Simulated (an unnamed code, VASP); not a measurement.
## Two plane-wave programs on CuO

INCAR

```
ALGO = Normal
EDIFF = 1E-7
ENCUT = 520
GGA = CA
ISIF = 2
ISMEAR = -1
LASPH = True
LCHARG = True
LELF = True
LREAL = False
LVHAR = True
LWAVE = False
NBANDS = 25
NELM = 80
PREC = Accurate
SIGMA = 0.05
```

KPOINTS

```
k-points
0
Gamma
  6 6 3
```

The input POSCAR:

```
CuO
1.0
    2.3446497600     -1.7133998200      0.0000000000
    2.3446497600      1.7133998200      0.0000000000
   -0.8605499100      0.0000000000      5.0594394800
Cu O
2 2
Direct
    0.0032000000      0.4968000000      0.0000000000
    0.4968000000      0.0032000000      0.5000000000
    0.5714000000      0.4056000000      0.2537000000
    0.4056000000      0.5714000000      0.7537000000
```

The input input.yaml:

```yaml
crystal:
  lattice:
    - [2.34464976, -1.71339982, 0.0]
    - [2.34464976, 1.71339982, 0.0]
    - [-0.86054991, 0.0, 5.05943948]
  atoms:
    - { symbol: Cu, position: [0.0032, 0.4968, 0.0] }
    - { symbol: Cu, position: [0.4968, 0.0032, 0.5] }
    - { symbol: O, position: [0.5714, 0.4056, 0.2537] }
    - { symbol: O, position: [0.4056, 0.5714, 0.7537] }
hamiltonian:
  xc: lda
  pseudopotentials: { kind: paw }
kpoints:
  mp_grid: { grid: [6, 6, 3] }
  band_path:
    path:
      - [[0.0, 0.0, 0.0], [-0.5, -0.5, 0.0], [-0.5249461988, -0.5249461988, 0.3256423996], [-0.5, -0.5, 0.5], [-0.6336779992, -0.3663220008, 0.5]]
      - [[-0.3663220008, 0.3663220008, 0.5], [0.0, 0.0, 0.5], [-0.4750538012, -0.4750538012, 0.6743576004]]
      - [[-0.5, -0.5, 0.0], [-0.612631459, -0.387368541, 0.0]]
      - [[-0.387368541, 0.387368541, 0.0], [0.0, 0.0, 0.0], [-0.5, 0.0, 0.0]]
      - [[-0.5, 0.0, 0.5], [0.0, 0.0, 0.0]]
    npoints: 14
scf:
  occupations: { method: fermi_dirac, width: 0.05 }
  n_extra_bands: 10
output:
  forces: true
  stress: true
  eigenvalues: true
  fatbands: true
```

Alike in both runs: functional LDA; k mesh 6 × 6 × 3; occupations fermi-dirac, width 0.05 eV; no spin polarisation.

|  | VASP | unnamed code |
| --- | --- | --- |
| version | VASP 6.6.1 | unnamed code |
| potentials or method | VASP PAW LDA potentials, release 64 (Cu, O) | unnamed-code PAW |
| plane-wave cutoff (eV) | 520 | 420 |
| valence electrons in the cell | 34 | 50 |
| task | single point | band structure |

VASP gave:

- gap on the k mesh at the Fermi level (eV): none
- pressure (GPa): -8.7
- largest component of the traceless stress (GPa): 3.28
- rms of the force components (eV/Å): 0.416

Q: Which values does the unnamed code return?

A: gap on the k mesh at the Fermi level (eV): none; pressure (GPa): -9.5; largest component of the traceless stress (GPa): 3.69; rms of the force components (eV/Å): 0.409.

Atom by atom the forces differ by 0.026 eV/Å (rms over components). A gap of «none» marks a metal or a gap that the smearing closes. The two sets of potentials don't hold the same shells in valence.

Caveats: the k mesh is coarse (spacing up to 0.41 Å⁻¹), so the values aren't converged; the run has no spin polarisation; semilocal functionals often make such compounds metallic where correlation or magnetic order opens a gap, which also shifts bond lengths; the pressure holds a Pulay correction of +0.9 GPa for the finite cutoff (unnamed code); the PAW data sets come from PBE, with cores solved anew for the run's functional, which leaves a small shift of forces and pressure (unnamed code).

How long it took:

- unnamed code: 11 s of wall time on 2 threads of an Arm Neoverse V1, started by `dft run input.yaml --threads 2 --pin off --max-ram 5632MiB --backend cpu --events-out ev --progress --plain --runs-dir out`.

Each time is that of a single run on a shared host, so it is rough. A time includes anything else that the run computed. The unnamed code was a development build.
